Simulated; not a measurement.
Convergence test, ScTe

These are results of DFT PBE, scalar-relativistic, plane waves, PAW, not measurements.

```cif
data_structure
_symmetry_space_group_name_H-M 'P 1'
_symmetry_Int_Tables_number 1
_cell_length_a 4.1263
_cell_length_b 4.1391
_cell_length_c 6.7806
_cell_angle_alpha 88.502
_cell_angle_beta 91.487
_cell_angle_gamma 120.625
_cell_volume 99.61
loop_
_atom_site_label
_atom_site_type_symbol
_atom_site_fract_x
_atom_site_fract_y
_atom_site_fract_z
_atom_site_occupancy
Sc1 Sc 0.00438 0.00095 0.00629 1
Sc2 Sc 0.98582 0.99328 0.49375 1
Te1 Te 0.31543 0.65545 0.25026 1
Te2 Te 0.68392 0.33354 0.75680 1
```

```json
{"Γ-centred k-mesh": "8×8×4", "occupation rule": "Gaussian smearing, 0.1 eV", "spin treatment": "unpolarised", "valence charge of the PAW sets": "Sc 11, Te 16"}
```

The atoms stay fixed while the plane-wave cutoff is varied. ΔE is the energy extrapolated to zero smearing, less that of the reference run (600 eV). The cell was strained and its atoms displaced at random, so that forces don't vanish. Spin–orbit coupling is left out. Pressure is positive in compression and holds a correction for the finite cutoff (Pulay stress).

Question: One run gave ΔE = 0.84 meV/atom and P = 2.78 GPa. Which plane-wave cutoff did it use, of 200, 250, 300, 350, 420?

Answer: 420 eV. All runs:

| cutoff (eV) | ΔE (meV/atom) | P (GPa) | largest change of a force component (eV/Å) | plane waves at Γ |
| --- | --- | --- | --- | --- |
| 200 | 4999 | 1.84 | 0.207 | 641 |
| 250 | 576 | 3.12 | 0.037 | 899 |
| 300 | 43.9 | 2.72 | 0.003 | 1159 |
| 350 | 2.54 | 2.78 | 0.000 | 1477 |
| 420 | 0.84 | 2.78 | 0.000 | 1937 |
| 600 | 0.00 | 2.77 | 0.000 | 3333 |

Timing: 6 timed runs behind this (PBE single point; inputs of 4 atoms) took 6.2 to 24 s of wall time each (median 12 s), on 2 threads (processor not recorded). The program was a development build.
